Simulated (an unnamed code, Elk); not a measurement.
## Band structure of KF

```yaml
crystal:
  lattice:
    - [0.00000, 2.67350, 2.67350]
    - [2.67350, 0.00000, 2.67350]
    - [2.67350, 2.67350, 0.00000]
  atoms:
    - { symbol: K, position: [0.00000, 0.00000, 0.00000] }
    - { symbol: F, position: [0.50000, 0.50000, 0.50000] }
```

Atoms are numbered in the order listed.

The cell is COD entry 9008652, as deposited and not checked against the literature; nothing was relaxed.

Computed with Elk 11.2.3 with local patches, DFT, TB-mBJ exchange potential with LDA correlation, all-electron APW+lo, Dirac cores, scalar-relativistic bands.

Sampling and basis: a Γ-centred 9×9×9 k mesh, Fermi–Dirac smearing of 0.0136 eV, R·Kmax = 8 on the mean sphere radius, lmax = 10, no spin polarisation; local orbitals for empty d or f shells were added to the species files; the unnamed code's LAPW agrees with Elk's plain run of this crystal within 0.15 eV in the gap (where the two part, Elk's levels and gaps are left out).

Points in fractions of the reciprocal vectors of this cell: Γ (0, 0, 0), X (0.5, 0, 0.5), U (0.625, 0.25, 0.625), K (0.375, 0.375, 0.75), L (0.5, 0.5, 0.5), W (0.5, 0.25, 0.75). The path joins them by straight lines in the order Γ–X–U–K–Γ–L–W–X; legs that retrace an earlier one aren't tabulated. Energies are in eV from the top of the valence band.

(1) Metal or insulator at this level of theory?

(2) Tabulate bands 4 to 11, counted from the lowest band of the run, along the path.

(3) What is the character of the state at the top of the valence band on the path?

(4) What is the character of the state at the bottom of the conduction band on the path?

Answers

(1) An insulator or semiconductor: gap 10.24 eV, direct at Γ.

(2) 
```csv
k (1/Å),point,band 4,band 5,band 6,band 7,band 8,band 9,band 10,band 11
0.00,Γ,-10.42,-10.42,0.00,0.00,0.00,10.24,12.35,12.35
0.24,,-10.44,-10.43,-0.10,-0.01,-0.01,10.54,12.19,12.53
0.47,,-10.47,-10.47,-0.26,-0.02,-0.02,11.27,11.80,13.01
0.71,,-10.50,-10.50,-0.29,-0.04,-0.04,11.38,11.92,13.58
0.94,,-10.53,-10.53,-0.20,-0.04,-0.04,11.07,12.09,13.76
1.18,X,-10.54,-10.54,-0.13,-0.04,-0.04,10.96,12.05,13.84
1.31,,-10.55,-10.54,-0.13,-0.06,-0.06,11.04,12.12,13.85
1.45,,-10.55,-10.53,-0.13,-0.12,-0.09,11.26,12.29,13.64
1.59,U,-10.55,-10.51,-0.20,-0.14,-0.12,11.58,12.53,13.18
1.77,,-10.58,-10.48,-0.25,-0.14,-0.12,11.83,12.62,12.81
1.95,,-10.61,-10.47,-0.27,-0.13,-0.12,12.18,12.35,12.65
2.13,,-10.58,-10.48,-0.25,-0.14,-0.12,11.83,12.62,12.81
2.31,K,-10.55,-10.51,-0.20,-0.14,-0.12,11.58,12.53,13.18
2.56,,-10.55,-10.47,-0.33,-0.21,-0.10,12.18,12.53,12.87
2.81,,-10.52,-10.43,-0.35,-0.22,-0.07,12.19,12.23,12.94
3.06,,-10.48,-10.42,-0.24,-0.14,-0.03,11.45,12.14,12.76
3.31,,-10.44,-10.42,-0.08,-0.05,-0.01,10.59,12.27,12.46
3.56,Γ,-10.42,-10.42,0.00,0.00,0.00,10.24,12.35,12.35
3.76,,-10.43,-10.43,-0.05,-0.02,-0.02,10.47,12.31,12.44
3.96,,-10.43,-10.43,-0.16,-0.08,-0.08,11.10,12.30,12.67
4.17,,-10.44,-10.44,-0.29,-0.16,-0.16,11.65,12.77,12.91
4.37,,-10.44,-10.44,-0.39,-0.21,-0.21,11.75,13.08,13.08
4.57,L,-10.44,-10.44,-0.43,-0.23,-0.23,11.76,13.14,13.14
4.78,,-10.47,-10.45,-0.40,-0.22,-0.22,11.85,12.99,13.24
4.99,,-10.54,-10.46,-0.33,-0.19,-0.17,12.03,12.66,13.02
5.20,,-10.61,-10.47,-0.27,-0.13,-0.12,12.18,12.35,12.65
5.41,W,-10.64,-10.47,-0.26,-0.10,-0.10,12.24,12.24,12.52
5.60,,-10.59,-10.49,-0.21,-0.12,-0.07,11.57,12.41,13.05
5.80,,-10.56,-10.53,-0.13,-0.10,-0.05,11.12,12.17,13.86
5.99,X,-10.54,-10.54,-0.13,-0.04,-0.04,10.96,12.05,13.84
```

(3) F p 91 % inside the spheres, with 8 % between them (or in higher l).

(4) K s 15 %, F s 8 % inside the spheres, with 76 % between them (or in higher l).

Wall times with 2 atoms in the input: unnamed code, 9.8 s on one thread of Arm Neoverse V1. The hosts were shared with other jobs. The unnamed code was a development build.
